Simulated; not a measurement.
# ZrSeS: the cell at several levels of theory

Cell and atoms of ZrSeS in the database structure are relaxed in turn with PBE-D3(BJ), r2SCAN+rVV10 and PBE-D4.

Program: an electronic-structure code. PAW datasets, plane waves, zero pressure. Spin-unpolarised throughout; all numbers are computed.

## 1. The structure to begin with

Space group P3m1 (No. 156), trigonal; conventional cell a = 3.750 Å, c = 6.235 Å, 25.31 Å³ an atom. Near Zr stand 3 S at 2.57 Å and 3 Se at 2.70 Å; near Se stand 3 Zr at 2.70 Å; near S stand 3 Zr at 2.57 Å.

Coordinates:

```
CELL_PARAMETERS angstrom
3.75002 0.00000 0.00000
-1.87501 3.24762 0.00000
0.00000 0.00000 6.23482
ATOMIC_POSITIONS crystal
Zr 0.66667 0.33333 0.01251
Se 0.33333 0.66667 0.75338
S 0.00000 0.00000 0.23411
```

## 2. Relaxation with PBE-D3(BJ)

File input.yaml:

```yaml
crystal:
  lattice:
    - [3.7500238339, 0.0, 0.0]
    - [-1.8750119169, 3.2476159049, 0.0]
    - [0.0, 0.0, 6.2348208942]
  atoms:
    - { symbol: Zr, position: [0.66666667, 0.33333333, 0.01250955] }
    - { symbol: Se, position: [0.33333333, 0.66666667, 0.75337843] }
    - { symbol: S, position: [0.0, 0.0, 0.23411203] }
kpoints:
  mp_grid: { grid: [12, 12, 4] }
hamiltonian:
  xc: pbe
  dispersion: d3bj
scf:
  occupations: { method: fermi_dirac, width: 0.02 }
relax:
  f_tol: 0.005
  cell: {}
```

On the command line:

```
> dft run input.yaml --threads 2 --pin off --max-ram 2211MiB --backend cpu --events-out ev --progress --plain --runs-dir out
```

Standard output:

```text
Warning: RAYON_NUM_THREADS=2 ignored (pool sized by the plan → 2); use --threads N
Engine: dft, aarch64-unknown-linux-gnu
Pseudopotentials: kind: paw
Pseudopotential: Zr, paw, valence charge 12, recommended cutoff 420 eV (normal), Zr.paw
Pseudopotential: Se, paw, valence charge 16, recommended cutoff 420 eV (normal), Se.paw
Pseudopotential: S, paw, valence charge 6, recommended cutoff 420 eV (normal), S.paw
Functional definition: PBE
  parameter kappa = 0.804
  parameter beta = 0.06672455060314922
  exchange = pbe_x(kappa = kappa, mu = beta*pi^2/3)
  correlation = pbe_c(beta = beta)
Crystal: 3 atoms, lattice volume = 75.932 Å³
Basis set: ecut = 420 eV, 1521 PW (Γ), exchange–correlation on 54×54×90 points (8 copies of the dense FFT grid, shifted against one another)
Bands: 21, of which v1, the nominal top of the filled ones, is band 17 counted from 1 (16 counted from 0)
Symmetry: 6 space group operations
Space group: P3m1 (ITA 156), of the structure as read, at distance tolerance 4.2e-5 Å
k-points: 69 of 576 (time reversal used)
Non-local potential: Zr, projectors of the file, l = 0: 3, l = 1: 2, l = 2: 2, l = 3: 2
Non-local potential: Se, projectors of the file, l = 0: 2, l = 1: 2, l = 2: 3, l = 3: 1
Non-local potential: S, projectors of the file, l = 0: 2, l = 1: 2, l = 2: 2
PAW form: soft (Blöchl's): semilocal exchange-correlation on the pseudo side does not see the compensation charge
PAW one-centre angular grid: Zr, 590 points (default); XC on 64 Gauss nodes
PAW one-centre angular grid: Se, 590 points (default); XC on 64 Gauss nodes
PAW one-centre angular grid: S, 110 points (default); XC on 64 Gauss nodes
Initial density: superposition of atomic densities (neutral atoms: chi_scale 0, normalization atom), corrected by the library's trained network
Initial wavefunctions: pseudopotential atomic-orbital guess
Functional: x = pbe(κ = 0.804, μ = 0.2195149727645171), c = pbe(β = 0.06672455060314922)
SCF iter   1: F=—  HF=-10560.398293 eV  |F-HF|=—  |Δ(HF+E_count)|=         —  Δρ=1.40e-3  dr2=2.02e-3  ethr=1.77e-3  ⟨swp⟩=6.1  Hψ=6505  notcnv=0
preconditioner: auto → Resta (q_TF=auto, 2.386 Å⁻¹)  ε∞=6.1  [insulator: Δε(μ)=0.693 eV  Ē_g=7.550 eV  σ=0.020 eV  W_gap=1.00  n_scr=22 (ndim 8)  ℏωp=17.0 eV  f_vac=0.070  D(μ)=0.00/eV (n_scr^D=0)  ε∞_Penn≈6.1]
SCF iter   2: F=—  HF=-10560.397863 eV  |F-HF|=—  |Δ(HF+E_count)|=   4.29e-4  Δρ=7.50e-4  dr2=3.91e-4  ethr=5.94e-6  ⟨swp⟩=2.0  Hψ=3303  notcnv=0
SCF iter   3: F=—  HF=-10560.398026 eV  |F-HF|=—  |Δ(HF+E_count)|=   1.63e-4  Δρ=2.03e-4  dr2=3.43e-5  ethr=1.15e-6  ⟨swp⟩=2.0  Hψ=1886  notcnv=0
SCF iter   4: F=—  HF=-10560.397980 eV  |F-HF|=—  |Δ(HF+E_count)|=   4.60e-5  Δρ=7.26e-5  dr2=5.57e-6  ethr=1.01e-7  ⟨swp⟩=2.0  Hψ=2553  notcnv=0
SCF iter   5: F=—  HF=-10560.397981 eV  |F-HF|=—  |Δ(HF+E_count)|=   9.75e-7  Δρ=2.81e-5  dr2=8.82e-7  ethr=1.64e-8  ⟨swp⟩=2.0  Hψ=2553  notcnv=0
SCF iter   6: F=—  HF=-10560.397982 eV  |F-HF|=—  |Δ(HF+E_count)|=   4.37e-7  Δρ=8.95e-6  dr2=1.15e-7  ethr=2.59e-9  ⟨swp⟩=2.0  Hψ=1868  notcnv=0
SCF iter   7: F=-10560.397982 eV  HF=-10560.397982 eV  |F-HF|=9.28e-9  |Δ(HF+E_count)|=   8.33e-8  Δρ=3.04e-6  dr2=1.08e-8  ethr=2.94e-10  ⟨swp⟩=4.0  Hψ=4624  notcnv=0
SCF 1 converged in 7 iterations: F = -10560.397982 eV  dr2 = 1.08e-8
relax step   1: F+E_penalty+E_count = -10560.39798188 eV  Δ(F+E_penalty+E_count) = +0.000e0 eV  max|allowed force component| = 1.501e-1 eV/Å  Δτ_max = 0.0000 Å  P = -1.831 GPa  Ω = 75.932 Å³  (7 SCF iters, dr2 threshold 1.00e-7 eV, accepted)
Crystal: 3 atoms, lattice volume = 67.047 Å³
Basis set: ecut = 420 eV, 1291 PW (Γ), exchange–correlation on 54×54×90 points (8 copies of the dense FFT grid, shifted against one another)
Initial density: handed on by an earlier stage of this run
Initial wavefunctions: those handed on with the density
iter 1 solved again at ethr=2.65e-3 eV; its pass at ethr=3.10e-3 eV (dr2=9.02e-1 eV) is discarded
SCF iter   1: F=—  HF=-10560.557649 eV  |F-HF|=—  |Δ(HF+E_count)|=         —  Δρ=1.94e-2  dr2=9.05e-1  ethr=2.65e-3  ⟨swp⟩=1.0  Hψ=8763  notcnv=0
preconditioner: auto → Kerker (q_TF=auto, 2.436 Å⁻¹)  [metal: Δε(μ)=0.063 eV  Ē_g=7.572 eV  σ=0.020 eV  W_gap=0.46  n_scr=22 (ndim 8)  ℏωp=18.1 eV  f_vac=0.009  D(μ)=0.37/eV (n_scr^D=0)]
SCF iter   2: F=—  HF=-10560.430877 eV  |F-HF|=—  |Δ(HF+E_count)|=   1.27e-1  Δρ=8.68e-3  dr2=1.80e-1  ethr=2.65e-3  ⟨swp⟩=2.0  Hψ=1788  notcnv=0
preconditioner: auto → Resta (q_TF=auto, 2.436 Å⁻¹)  ε∞=6.5  [insulator: Δε(μ)=0.109 eV  Ē_g=7.730 eV  σ=0.020 eV  W_gap=0.80  n_scr=22 (ndim 8)  ℏωp=18.1 eV  f_vac=0.008  D(μ)=0.19/eV (n_scr^D=0)  ε∞_Penn≈6.5]
SCF iter   3: F=—  HF=-10560.391385 eV  |F-HF|=—  |Δ(HF+E_count)|=   3.95e-2  Δρ=3.28e-3  dr2=1.34e-2  ethr=5.30e-4  ⟨swp⟩=2.0  Hψ=2105  notcnv=0
SCF iter   4: F=—  HF=-10560.389912 eV  |F-HF|=—  |Δ(HF+E_count)|=   1.47e-3  Δρ=1.38e-3  dr2=2.01e-3  ethr=3.94e-5  ⟨swp⟩=2.1  Hψ=2953  notcnv=0
SCF iter   5: F=—  HF=-10560.389764 eV  |F-HF|=—  |Δ(HF+E_count)|=   1.48e-4  Δρ=4.33e-4  dr2=1.83e-4  ethr=5.91e-6  ⟨swp⟩=2.0  Hψ=2751  notcnv=0
SCF iter   6: F=—  HF=-10560.389912 eV  |F-HF|=—  |Δ(HF+E_count)|=   1.48e-4  Δρ=1.30e-4  dr2=1.19e-5  ethr=5.37e-7  ⟨swp⟩=2.0  Hψ=2552  notcnv=0
SCF iter   7: F=—  HF=-10560.389932 eV  |F-HF|=—  |Δ(HF+E_count)|=   1.96e-5  Δρ=2.16e-5  dr2=4.98e-7  ethr=3.49e-8  ⟨swp⟩=2.0  Hψ=1994  notcnv=0
SCF iter   8: F=-10560.389933 eV  HF=-10560.389933 eV  |F-HF|=1.23e-7  |Δ(HF+E_count)|=   9.99e-7  Δρ=8.02e-6  dr2=6.32e-8  ethr=8.82e-10  ⟨swp⟩=4.0  Hψ=4648  notcnv=0
SCF 2 converged in 8 iterations: F = -10560.389933 eV  dr2 = 6.32e-8
relax step   2: F+E_penalty+E_count = -10560.38993304 eV  Δ(F+E_penalty+E_count) = +8.049e-3 eV  max|allowed force component| = 5.984e-1 eV/Å  Δτ_max = 0.1862 Å  P = +0.095 GPa  Ω = 67.047 Å³  energy of the carried Pulay correction = +8.947e-4 eV  (8 SCF iters, dr2 threshold 3.00e-7 eV, rejected (line search))
Crystal: 3 atoms, lattice volume = 72.009 Å³
Basis set: ecut = 420 eV, 1401 PW (Γ), exchange–correlation on 54×54×90 points (8 copies of the dense FFT grid, shifted against one another)
iter 1 solved again at ethr=8.81e-4 eV; its pass at ethr=3.10e-3 eV (dr2=3.00e-1 eV) is discarded
SCF iter   1: F=—  HF=-10560.500975 eV  |F-HF|=—  |Δ(HF+E_count)|=         —  Δρ=1.18e-2  dr2=3.01e-1  ethr=8.81e-4  ⟨swp⟩=1.0  Hψ=8792  notcnv=0
preconditioner: auto → Resta (q_TF=auto, 2.408 Å⁻¹)  ε∞=6.0  [insulator: Δε(μ)=0.593 eV  Ē_g=7.798 eV  σ=0.020 eV  W_gap=1.00  n_scr=22 (ndim 8)  ℏωp=17.5 eV  f_vac=0.050  D(μ)=0.00/eV (n_scr^D=0)  ε∞_Penn≈6.0]
SCF iter   2: F=—  HF=-10560.442139 eV  |F-HF|=—  |Δ(HF+E_count)|=   5.88e-2  Δρ=4.49e-3  dr2=2.47e-2  ethr=8.81e-4  ⟨swp⟩=2.0  Hψ=2036  notcnv=0
SCF iter   3: F=—  HF=-10560.436227 eV  |F-HF|=—  |Δ(HF+E_count)|=   5.91e-3  Δρ=1.61e-3  dr2=4.31e-3  ethr=7.26e-5  ⟨swp⟩=2.3  Hψ=2351  notcnv=0
SCF iter   4: F=—  HF=-10560.436208 eV  |F-HF|=—  |Δ(HF+E_count)|=   1.83e-5  Δρ=7.38e-4  dr2=6.46e-4  ethr=1.27e-5  ⟨swp⟩=2.2  Hψ=2470  notcnv=0
SCF iter   5: F=—  HF=-10560.436443 eV  |F-HF|=—  |Δ(HF+E_count)|=   2.35e-4  Δρ=2.27e-4  dr2=6.96e-5  ethr=1.90e-6  ⟨swp⟩=2.0  Hψ=2549  notcnv=0
SCF iter   6: F=—  HF=-10560.436477 eV  |F-HF|=—  |Δ(HF+E_count)|=   3.40e-5  Δρ=9.17e-5  dr2=9.36e-6  ethr=2.05e-7  ⟨swp⟩=2.0  Hψ=2553  notcnv=0
SCF iter   7: F=—  HF=-10560.436494 eV  |F-HF|=—  |Δ(HF+E_count)|=   1.63e-5  Δρ=3.42e-5  dr2=9.54e-7  ethr=2.75e-8  ⟨swp⟩=2.0  Hψ=1968  notcnv=0
SCF iter   8: F=—  HF=-10560.436496 eV  |F-HF|=—  |Δ(HF+E_count)|=   1.98e-6  Δρ=7.07e-6  dr2=5.57e-8  ethr=2.81e-9  ⟨swp⟩=2.0  Hψ=2001  notcnv=0
SCF iter   9: F=—  HF=-10560.436496 eV  |F-HF|=—  |Δ(HF+E_count)|=   1.54e-7  Δρ=2.30e-6  dr2=6.42e-9  ethr=1.64e-10  ⟨swp⟩=2.0  Hψ=1974  notcnv=0
SCF iter  10: F=—  HF=-10560.436496 eV  |F-HF|=—  |Δ(HF+E_count)|=   1.75e-8  Δρ=5.82e-7  dr2=2.87e-10  ethr=1.89e-11  ⟨swp⟩=2.0  Hψ=1967  notcnv=0
SCF iter  11: F=-10560.436496 eV  HF=-10560.436496 eV  |F-HF|=1.27e-11  |Δ(HF+E_count)|=  5.18e-10  Δρ=1.22e-7  dr2=1.02e-11  ethr=1.00e-12  ⟨swp⟩=6.1  Hψ=6971  notcnv=0
SCF 3 converged in 11 iterations: F = -10560.436496 eV  dr2 = 1.02e-11
relax step   3: F+E_penalty+E_count = -10560.43649594 eV  Δ(F+E_penalty+E_count) = -3.851e-2 eV  max|allowed force component| = 7.875e-2 eV/Å  Δτ_max = 0.0631 Å  P = -0.484 GPa  Ω = 72.009 Å³  energy of the carried Pulay correction = +3.818e-4 eV  (11 SCF iters, accepted)
[... 12 lines left out ...]
relax step   4: F+E_penalty+E_count = -10560.44695903 eV  Δ(F+E_penalty+E_count) = -1.046e-2 eV  max|allowed force component| = 3.938e-2 eV/Å  Δτ_max = 0.0526 Å  P = -0.050 GPa  Ω = 69.585 Å³  energy of the carried Pulay correction = +6.280e-4 eV  (7 SCF iters, dr2 threshold 3.00e-7 eV, accepted)
[... 11 lines left out ...]
relax step   5: F+E_penalty+E_count = -10560.44418048 eV  Δ(F+E_penalty+E_count) = +2.779e-3 eV  max|allowed force component| = 2.084e-1 eV/Å  Δτ_max = 0.0014 Å  P = +1.031 GPa  Ω = 68.696 Å³  energy of the carried Pulay correction = +7.203e-4 eV  (6 SCF iters, dr2 threshold 3.00e-7 eV, rejected (line search))
[... 13 lines left out ...]
relax step   6: F+E_penalty+E_count = -10560.44800540 eV  Δ(F+E_penalty+E_count) = -1.046e-3 eV  max|allowed force component| = 7.328e-3 eV/Å  Δτ_max = 0.0067 Å  P = -0.015 GPa  Ω = 69.284 Å³  energy of the carried Pulay correction = +6.591e-4 eV  (9 SCF iters, accepted)
[... 8 lines left out ...]
relax step   7: F+E_penalty+E_count = -10560.44801215 eV  Δ(F+E_penalty+E_count) = -6.750e-6 eV  max|allowed force component| = 1.043e-3 eV/Å  Δτ_max = 0.0002 Å  P = +0.001 GPa  Ω = 69.270 Å³  energy of the carried Pulay correction = +6.606e-4 eV  (4 SCF iters, dr2 threshold 3.36e-9 eV, accepted)
Basis set: ecut = 420 eV, 1387 PW (Γ), exchange–correlation on 50×50×80 points (8 copies of the dense FFT grid, shifted against one another)
Initial wavefunctions: pseudopotential atomic-orbital guess (no wavefunctions were taken with the density)
iter 1 solved again at ethr=1.08e-7 eV; its pass at ethr=3.10e-3 eV (dr2=3.68e-5 eV) is discarded
SCF iter   1: F=—  HF=-10560.447471 eV  |F-HF|=—  |Δ(HF+E_count)|=         —  Δρ=6.89e-5  dr2=3.68e-7  ethr=1.08e-7  ⟨swp⟩=3.2  Hψ=10228  notcnv=0
preconditioner: auto → Resta (q_TF=auto, 2.423 Å⁻¹)  ε∞=6.3  [insulator: Δε(μ)=0.417 eV  Ē_g=7.717 eV  σ=0.020 eV  W_gap=1.00  n_scr=22 (ndim 8)  ℏωp=17.8 eV  f_vac=0.020  D(μ)=0.00/eV (n_scr^D=0)  ε∞_Penn≈6.3]
SCF iter   2: F=—  HF=-10560.447487 eV  |F-HF|=—  |Δ(HF+E_count)|=   1.58e-5  Δρ=3.67e-5  dr2=1.24e-7  ethr=1.08e-9  ⟨swp⟩=2.0  Hψ=2604  notcnv=0
SCF iter   3: F=—  HF=-10560.447487 eV  |F-HF|=—  |Δ(HF+E_count)|=   3.07e-7  Δρ=1.01e-5  dr2=1.24e-8  ethr=3.66e-10  ⟨swp⟩=2.0  Hψ=2622  notcnv=0
SCF iter   4: F=—  HF=-10560.447487 eV  |F-HF|=—  |Δ(HF+E_count)|=   2.25e-8  Δρ=1.44e-6  dr2=5.92e-10  ethr=3.65e-11  ⟨swp⟩=2.0  Hψ=2545  notcnv=0
SCF iter   5: F=—  HF=-10560.447487 eV  |F-HF|=—  |Δ(HF+E_count)|=  2.47e-10  Δρ=3.47e-7  dr2=4.84e-11  ethr=1.74e-12  ⟨swp⟩=2.0  Hψ=1889  notcnv=0
SCF iter   6: F=-10560.447487 eV  HF=-10560.447487 eV  |F-HF|=0.00e0  |Δ(HF+E_count)|=    0.00e0  Δρ=7.87e-8  dr2=4.66e-12  ethr=1.00e-12  ⟨swp⟩=5.3  Hψ=6436  notcnv=0
SCF 8 converged in 6 iterations: F = -10560.447487 eV  dr2 = 4.66e-12
relax step   8: F+E_penalty+E_count = -10560.44748685 eV  Δ(F+E_penalty+E_count) = +5.253e-4 eV  max|allowed force component| = 1.325e-3 eV/Å  Δτ_max = 0.0000 Å  P = -0.003 GPa  Ω = 69.270 Å³  stress off target by 2.84e-3 GPa  SCF on the basis re-selected at this cell (its energy is not comparable with the rows above)  (6 SCF iters)
basis re-selected at this cell: Δ(F+E_penalty+E_count) = +5.253e-4 eV, ΔP = -0.004 GPa vs the last step (what re-selecting the basis moved, of the pressure what is left beyond the Pulay correction that the steps carried, after the strain that the cell walked since its last selection, with what the two solves' SCF thresholds leave and, on support functions, any second-order correction that the steps lacked; it is no measure of the basis error at this ecutwfc). The dense FFT grid was sized anew with the basis: this SCF ran on 25×25×40 points, the steps before it on 27×27×45, so part of this shift can come from that change (see relax.cell in the input reference). This SCF's stress stands 2.84e-3 GPa from its target on what of the cell is left free (relax.cell.stress_tol is 5.00e-2 GPa) and its largest allowed force component is 1.33e-3 eV/Å (relax.f_tol is 5.00e-3 eV/Å): within both
SCF converged after 6 iterations
Free energy (F): -10560.447487 eV
Harris-Foulkes:  -10560.447487 eV  (|F-HF|=0.00e0)
Internal energy: -10560.447487 eV  (E = F + TS)
E sigma→0 (E₀):  -10560.447487 eV
Entropy (-TS):   -0.000000 eV (-0.000 meV/atom)
Fermi energy:    8.983099 eV
--- Per-component energies (eV) ---
  E_band       = -511.801073
  E_kinetic    = 559.512971
  E_local      = -3679.865758  (includes V_loc(G=0)·N_el)
  E_nonlocal   = -489.576218
  E_hartree    = 1670.706778
  E_xc         = -364.478963
  E_vxc        = -378.436674  (∫ρ·V_xc dr)
  E_paw        = -5464.620225  (= ΣΔE_a)
  E_vpaw       = 135.151610  (= ΣTr[D̂ρ^β])
  E_aug_tail   = -0.000556  (compensation charges beyond the density's cutoff)
  E_ewald      = -2790.972656
  E_disp       = -1.152859  (pairwise vdW)
  E_smearing   = -0.000000  (= −TS)
  E_closure    = -0.000000  (closes the sum)
  Σ components = -10560.447487   (vs F -10560.447487, Δ=0.00e0)
--- Forces (eV/Å), atoms counted from 1 ---
  atom   1  Zr     0.00000000    -0.00000000    -0.00098778
  atom   2  Se    -0.00000000     0.00000000    -0.00033765
  atom   3  S     -0.00000000    -0.00000000     0.00132509
  max |Σ_I F_I| component: 3.37e-7 eV/Å
--- Stress (GPa, compression-positive) ---
       -0.002673      -0.000000       0.000000
       -0.000000      -0.002673       0.000000
        0.000000       0.000000      -0.002843
  P = ⅓ Tr σ = -0.0027 GPa (-0.027 kbar)
--- Relaxed structure (7 steps of the walk, 5 accepted, 1 SCFs on fresh bases) ---
  F+E_penalty+E_count = -10560.44748685 eV   max|allowed force component| = 1.325e-3 eV/Å   (the final SCF, on the basis selected at the relaxed cell)
  cell:  # Å, volume = 69.2696 Å³
    - [3.685762372690447, -2.8372880850621476e-11, 4.860845495510455e-33]
    - [-1.8428811863206518, 3.191963847076921, -6.66465606624625e-33]
    - [8.081682250906573e-33, -8.128943550619476e-33, 5.887857282022896]
  atoms:
    - { symbol: Zr, position: [0.6666666666666667, 0.33333333333333337, 0.013598383532445378] }
    - { symbol: Se, position: [0.3333333333333334, 0.6666666666666667, 0.7338587014542975] }
    - { symbol: S, position: [4.054797118312315e-34, 2.816887065381173e-34, 0.25254292501325737] }
```

Wall time 37 s (2 threads of Arm Neoverse V2, shared host); peak memory 0.46 GiB.

The steps:

| step | energy change (meV/atom) | largest force (eV/Å) | pressure (GPa) | volume (Å³/atom) |
| --- | --- | --- | --- | --- |
| 1 | 0.0 | 0.1501 | -1.83 | 25.311 |
| 2* | 2.7 | 0.5984 | 0.09 | 22.349 |
| 3 | -12.8 | 0.0788 | -0.48 | 24.003 |
| 4 | -16.3 | 0.0394 | -0.05 | 23.195 |
| 5* | -15.4 | 0.2084 | 1.03 | 22.899 |
| 6 | -16.7 | 0.0073 | -0.02 | 23.095 |
| 7 | -16.7 | 0.0010 | 0.00 | 23.090 |
| 8 | -16.5 | 0.0013 | 0.00 | 23.090 |

A star marks a trial step that the optimiser took back.

Step 8 solves the same cell on a plane-wave basis chosen anew, so the energy can jump there without a move.

The table lists every geometry solved, with passes on a fresh basis, whose energies don't compare exactly with the rows above.

|  | before | after | change |
| --- | --- | --- | --- |
| a (Å) | 3.750 | 3.686 | -1.71 % |
| c (Å) | 6.235 | 5.888 | -5.56 % |
| volume (Å³/atom) | 25.311 | 23.090 | -8.77 % |
| shortest distance (Å) | 2.568 | 2.551 | -0.68 % |
| space group | P3m1 | P3m1 | same |

(Part 1 of 3 ends here.)
